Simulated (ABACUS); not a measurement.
## Pa: single point with PBE

Pa:

```
Pa
1.0
    -1.96250    1.96250    1.61900
     1.96250   -1.96250    1.61900
     1.96250    1.96250   -1.61900
Pa
1
Cartesian
  0.0000 0.0000 0.0000
```

* Program: ABACUS 3.10.1
* Task: single point
* Functional: PBE
* Potentials or basis: PseudoDojo NC SR 0.4.1 PBE standard, unnamed-code NC actinides
* Cutoff: 1361 eV
* Density cutoff: 5442 eV
* Basis: TZDP LCAO (the cutoffs set its grid)
* k mesh: 11 × 11 × 11
* Occupations: fermi-dirac, width 0.05 eV
* Spin: no spin polarisation
* Orbital files: Pa Pa_confined-atom_8au_4s3p4d3f.orb
* Radial cutoff of the potentials (pseudo_rcut): 10 bohr
* SCF threshold on the density: 1e-07
* Max SCF steps: 100
* Eigensolver: genelpa
* Mixing: broyden
* Mixing share: 0.7
* Symmetry key: 1
* Bands: 16

```
Pressure               : -0.8 GPa
Band gap on the k mesh : none (metal or under the smearing width)
```

Stress tensor (GPa, compression positive):
```
 0.18  0.00  0.00
 0.00  0.18  0.00
 0.00  0.00 -2.74
```

Levels at points of the mesh, in eV from the Fermi level:
```csv
k point,band 9,band 10,band 11,band 12,band 13,band 14,band 15,band 16
"(0.00, 0.00, 0.00)",-16.08,-4.64,-0.38,-0.38,-0.12,0.56,1.85,1.85
```

Run time: 26 s on 4 MPI ranks on Intel(R) Xeon(R) Platinum 8175M CPU @ 2.50GHz (Skylake/Cascade Lake) (shared host), peak memory 0.56 GiB a rank.

Caveat: the atomic orbitals were generated for these runs and aren't a published set; spin-orbit coupling is left out, which moves the levels of the heavy elements; the basis of atomic orbitals isn't converged, which shifts pressures, moduli and gaps.
